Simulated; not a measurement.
The system is SiO2.

```
Si O
1.0
     5.06052    0.00000    0.00000
    -2.53026    4.38254    0.00000
     0.00000    0.00000    5.54135
Si O
3 6
Cartesian
  2.5303 0.0000 0.0000
  1.2651 2.1913 3.6942
  -1.2651 2.1913 1.8471
  -0.9468 3.4683 0.9236
  0.0000 1.8284 2.7707
  1.5835 0.9142 4.6178
  3.4770 0.9142 0.9236
  2.5303 2.5541 2.7707
  0.9468 3.4683 4.6178
```

The cell comes from a database or a generator and needn't be the stable form of this composition.

Base run:

- Program: an electronic-structure code
- Functional: LDA
- Potentials or basis: built-in PAW
- Cutoff: 420 eV
- Density cutoff: 1680 eV
- k mesh: 6 × 6 × 5
- Occupations: fermi-dirac, width 0.05 eV
- Spin: no spin polarisation

Its results: band gap on the k mesh 5.44 eV, indirect (least direct gap 5.64 eV); pressure -1.7 GPa; largest force 0.020 eV/Å.

Question: The run is repeated on the same cell with these changes: functional from LDA to r2SCAN; cutoff from 420 eV to 500 eV; density cutoff from 1680 eV to 2000 eV. What comes out?

Answer: Band gap on the k mesh 6.30 eV, indirect (least direct gap 6.49 eV); pressure 0.1 GPa; largest force 0.031 eV/Å.

r2SCAN gives the wider gap, since meta-GGAs in the generalised Kohn-Sham scheme recover part of the derivative discontinuity.

Caveats: odd divisions of the mesh miss points on the zone boundary, where band edges often lie, so the gap on the mesh can be too wide; the PAW data sets come from PBE, with cores solved anew for the run's functional, which leaves a small shift of forces and pressure.

A k mesh can miss the band edges.

Not every run made on this cell is shown here.

Of two timed runs behind this (inputs of 9 atoms), the shorter took 9.3 s of wall time and the longer 16 s, on 4 threads of Arm Neoverse V2. Launch command: `dft run input.yaml --threads 4 --pin off --max-ram 11264MiB --backend cpu --events-out ev --progress --plain --runs-dir out`. The hosts were shared, so the times are rough. The program was a development build.
